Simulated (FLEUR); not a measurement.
AgO:

```
Ag O
1.0
     0.00000    2.40800    2.40800
     2.40800    0.00000    2.40800
     2.40800    2.40800    0.00000
Ag O
1 1
Direct
  0.00000 0.00000 0.00000
  0.75000 0.75000 0.75000
```

```yaml
Program: FLEUR MaX-R8.1 (patched build s14)
Task: single point
Functional: PBE
Potentials_or_basis: all-electron
Basis: FLAPW
Kmax: 4.89 1/bohr
k_mesh: 10 × 10 × 10
Occupations: fermi-dirac, width 0.05 eV
Spin: no spin polarisation
Gmax: 15.2 1/bohr
Muffin-tin_radii: Ag 2.15, O 1.39 bohr
lmax: Ag 9, O 6
Local_orbitals_a_species: Ag 5, O 3
Max_iterations: 60
Mixing_factor: 0.05
Mixer: Anderson
Mixer_history: 15
Density_convergence: 1e-05 me/bohr^3
```

On this cell: largest force zero by symmetry; band gap on the k mesh none (metal or under the smearing width).

The same run follows on a disturbed copy (atoms moved at random, drawn with an rms of 0.05 Å):

```
Ag O
1.0
     0.00000    2.40800    2.40800
     2.40800    0.00000    2.40800
     2.40800    2.40800    0.00000
Ag O
1 1
Direct
  0.01559 0.98792 0.98728
  0.74826 0.74393 0.74886
```

**Question.** What changes?

**Answer.** The energy (extrapolated to zero smearing) moves by +3.0 meV/atom; largest force 0.273 eV/Å; band gap on the k mesh none (metal or under the smearing width).

Forces on the atoms (eV/Å):
```
Ag   0.194 -0.120 -0.146
O   -0.196  0.120  0.147
```

Caveats: an odd number of electrons without spin polarisation forces a metal; a magnetic or distorted state may lie lower.

Time and hardware: of two timed runs behind this (PBE single point; inputs of 2 atoms), the shorter needed 52 s of wall time and the longer 11 min, on one thread of Intel Xeon 6975P-C (Granite Rapids). Launch command: `inpgen -f crystal.txt -profile fastHighL; fleur`. The hosts were shared with other jobs, which can slow a run.
